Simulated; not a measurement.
Mo2C:

```
CELL_PARAMETERS angstrom
3.05605 0.00000 0.00000
-1.52802 2.64662 0.00000
0.00000 0.00000 4.63896
ATOMIC_POSITIONS crystal
Mo 0.66667 0.33333 0.75023
Mo 0.33333 0.66667 0.24977
C 0.00000 0.00000 0.50000
```

The cell comes from a database or a generator and needn't be the stable form of this composition.

Base run:

* Program: an electronic-structure code
* Functional: PBEsol
* Potentials or basis: all-electron LAPW, non-relativistic
* Cutoff: 304 eV
* Density cutoff: 1214 eV
* Basis error allowed: 0.002 eV/atom
* k mesh: 10 × 10 × 6
* Occupations: fermi-dirac, width 0.05 eV
* Spin: no spin polarisation

Its results: pressure -1.6 GPa; largest force 0.106 eV/Å.

Q: After a change of settings the same cell gave: pressure -5.8 GPa; largest force 0.124 eV/Å. Which change was it?
A. functional from PBEsol to r2SCAN; potentials or basis from all-electron LAPW, non-relativistic to all-electron LAPW, scalar-relativistic
B. functional from PBEsol to LDA; potentials or basis from all-electron LAPW, non-relativistic to all-electron LAPW, scalar-relativistic
C. potentials or basis from all-electron LAPW, non-relativistic to all-electron LAPW, inner shells corrected to Dirac's equation

A: C.

Caveats: relativity is left out, which matters for the heavier elements (some runs).

Not every run made on this cell is shown here.

Timing: 7 timed runs behind this (inputs of 3 atoms) needed 7.8 to 58 s of wall time each (median 20 s), on 2 threads of various AMD EPYC and Arm Neoverse processors. For example: LDA band structure, 18 s; r2SCAN band structure, 20 s; PBEsol single point, 24 s; PBEsol band structure (3 runs), 18 to 58 s each. Each time covers all that its run computed. The hosts were shared, so the times are rough. The program was a development build.
